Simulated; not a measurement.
## NaFeAs

**What was measured.** “Structural and magnetic phase transitions in Na1-\deltaFeAs”, 2009, arxiv:0905.0525 reports, for a powder of NaFeAs at 70 K: lattice constant a 3.94481 ± 0.00003 Å.

“Structure, antiferromagnetism and superconductivity of the layered iron arsenide NaFeAs”, 2008, arxiv:0810.3214 reports, for a powder of NaFeAs at 295 K: lattice constant c 7.0396 ± 0.0008 Å.

Computed with an electronic-structure code (plane waves, PAW, 420 eV cutoff): PBE, scalar-relativistic, collinear spin, 8×8×4 k-mesh, Gaussian smearing of 0.05 eV; PAW files: the program's generated set soft_2.

```xyz
6
Lattice="3.9503 0.0000 0.0000 0.0000 3.9503 0.0000 0.0000 0.0000 6.9934" Properties=species:S:1:pos:R:3 pbc="T T T"
As    1.9751    0.0000    1.3472
As    0.0000    1.9751    5.6462
Fe    0.0000    0.0000    0.0000
Fe    1.9751    1.9751    0.0000
Na    0.0000    1.9751    2.4404
Na    1.9751    0.0000    4.5530
```

The chain of runs began from a structure of the Materials Project database, expanded in volume; all values here are this work's own. Such entries can be computed or ordered models and not known phases.

Magnetic state: antiferromagnetic, site spin moments Fe 1.77, -1.77 μB.

The geometry was relaxed with PBE and stays fixed; the gap of the first row includes a band path, the others are on their meshes. A negative pressure means that the level wants a smaller cell.

```json
{"level": "PBE", "k-mesh": "8×8×4", "gap (eV)": "metal", "P (GPa)": "0.0", "largest spin moment (μB)": "1.77", "rough cost (core-min)": "–"}
```

(1) One more run on this cell gave a gap of zero (metallic), a pressure of -7.4 GPa, a largest spin moment of 1.41 μB. Which level was it?
A. PBEsol (8×8×4)
B. LDA (8×8×4)
C. PBE with spin–orbit coupling, moments started along [001] (8×8×4)

(2) One more run on this cell gave a gap of zero (metallic), a pressure of -3.5 GPa, a largest spin moment of 1.70 μB. Which level was it?
A. PBEsol (8×8×4)
B. LDA (8×8×4)
C. PBE with spin–orbit coupling, moments started along [001] (8×8×4)

Answers:

(1) B.

(2) A.

The levels offered and not asked for:
```tsv
level	k-mesh	gap (eV)	P (GPa)	largest spin moment (μB)	rough cost (core-min)
PBE with spin–orbit coupling, moments started along [001]	8×8×4	metal	0.0	1.70	6
```

**Reading the ladder.**

To first order a pressure P at this geometry moves the equilibrium volume by ΔV/V ≈ P/B0, with B0 = 38 GPa from PBE's equation of state: PBEsol −3.47/38.4 = −9.1 %, about 16.5 Å³/atom (from 18.19). These are estimates, not relaxations, and those over 6 % overshoot where the cell shrinks, since it stiffens.

The pressures rise from LDA over PBEsol to PBE. The gradient terms favour an uneven density and so weaken the binding; PBEsol's are smaller than PBE's, and LDA has none.

**Against experiment.** A measured lattice constant a of NaFeAs is 3.94481 Å (70 K; powder; “Structural and magnetic phase transitions in Na1-\deltaFeAs”, 2009, arxiv:0905.0525); the calculated 3.950 Å misses it by +0.1 %. 3 values of this kind are on record (3.94481 to 3.9494 Å); this one was drawn at random among those near their median, those with a stated uncertainty first. A measured lattice constant c of NaFeAs is 7.0396 Å (295 K; powder; “Structure, antiferromagnetism and superconductivity of the layered iron arsenide NaFeAs”, 2008, arxiv:0810.3214); the calculated 6.993 Å misses it by -0.7 %. 3 values of this kind are on record (6.99112 to 7.0396 Å); this one was drawn at random among those near their median, those with a stated uncertainty first. The calculation is for a static lattice, without zero-point motion or thermal expansion.

Site moments are integrated over atomic spheres, and over Gaussian weights of 0.5 Å with spin–orbit coupling, which catches less, so rows with and without it don't compare exactly; the coupling itself also lowers spin moments.

The run wasn't fully tested for a lower electronic state.

Levels after the first row that show no cost went on from its state.

Pressures are a third of the stress tensor's trace; costs are rough, on shared cores (Arm Neoverse V2).
